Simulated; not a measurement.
Crystal: C.

```xyz
2
Lattice="2.1273 -1.2283 0.0000 2.1273 1.2283 0.0000 -1.3791 0.0000 3.5028" Properties=species:S:1:pos:R:3 pbc="T T T"
C    -0.6699    0.0000    3.5025
C     3.5455    0.0000    0.0003
```

This is a stacking variant of graphite.

| Item | Value |
| --- | --- |
| Program | unnamed code |
| Task | relaxation of cell and atoms |
| Functional | revPBE |
| Potentials or basis | built-in PAW |
| Cutoff | 420 eV (not typed: the program's choice for these potentials) |
| k mesh | 13 × 13 × 8 |
| Occupations | fermi-dirac, width 0.05 eV |
| Spin | no spin polarisation |

At the start: volume 9.15 Å³/atom.

Problem. Where does the relaxation end?

Solution. It ends after 33 steps and the volume is 13.60 Å³/atom (+48.6 %); space group R-3m (No. 166, to 0.05 Å).

Step by step:
| step | energy change (eV) | largest force (eV/Å) | volume (Å³) |
| --- | --- | --- | --- |
| 1 | 0.0000 | 0.0047 | 18.31 |
| 2 | -0.0178 | 0.0016 | 19.37 |
| 3 | -0.0207 | 0.0013 | 20.33 |
| 4 | -0.0206 | 0.0005 | 20.36 |
| 5 | -0.0206 | 0.0002 | 20.36 |
| 6 | -0.0353 | 0.0007 | 20.36 |
| 7 | -0.0388 | 0.0002 | 21.04 |
| 8 | -0.0384 | 0.0003 | 21.96 |
| 9 | -0.0380 | 0.0001 | 22.06 |
| 10 | -0.0478 | 0.0006 | 22.06 |
| 11 | -0.0482 | 0.0017 | 22.85 |
| 12 | -0.0468 | 0.0017 | 23.39 |
| 13 | -0.0470 | 0.0005 | 23.32 |
| 14 | -0.0470 | 0.0001 | 23.33 |
| 15 | -0.0527 | 0.0000 | 23.33 |
| 16 | -0.0524 | 0.0003 | 23.80 |
| 17 | -0.0510 | 0.0003 | 24.40 |
| 18 | -0.0512 | 0.0002 | 24.33 |
| 19 | -0.0551 | 0.0004 | 24.33 |
| 20 | -0.0543 | 0.0010 | 24.89 |
| 21 | -0.0535 | 0.0004 | 25.19 |
| 22 | -0.0564 | 0.0003 | 25.19 |
| 23 | -0.0561 | 0.0000 | 25.41 |
| 24 | -0.0550 | 0.0004 | 25.88 |
| 25 | -0.0571 | 0.0004 | 25.88 |
| 26 | -0.0563 | 0.0004 | 26.28 |
| 27 | -0.0573 | 0.0004 | 26.28 |
| 28 | -0.0566 | 0.0002 | 26.66 |
| 29 | -0.0575 | 0.0002 | 26.66 |
| 30 | -0.0569 | 0.0001 | 26.96 |
| 31 | -0.0576 | 0.0001 | 26.96 |
| 32 | -0.0571 | 0.0001 | 27.21 |
| 33 | -0.0577 | 0.0001 | 27.21 |

Final structure:
```
CELL_PARAMETERS angstrom
2.14296 -1.23724 -0.00364
2.14296 1.23724 -0.00364
-1.39520 0.00000 5.13295
ATOMIC_POSITIONS crystal
C 0.16667 0.16667 0.00000
C 0.83333 0.83333 0.00000
```

Caveat: the volume moved by over 15 %; the plane-wave basis is chosen anew once the cell has moved, so the energies of steps on either side of that aren't comparable; the pressure holds a Pulay correction of +0.3 GPa for the finite cutoff; this functional lacks dispersion, which binds the layers, so the pressure and a relaxed spacing across them are unreliable, and here the layers came unbound; the PAW data sets come from PBE, with cores solved anew for the run's functional, which leaves a small shift of forces and pressure.

Timing: the revPBE cell relaxation behind this (2 atoms in its input) took 3 min of wall time on 2 threads of Intel Xeon at 2.5 GHz (Skylake/Cascade Lake), with a peak memory of 0.41 GiB. Launch command: `dft run input.yaml --threads 2 --pin off --max-ram 5632MiB --backend cpu --events-out ev --progress --plain --runs-dir out`. The host was shared, and the program was a development build.
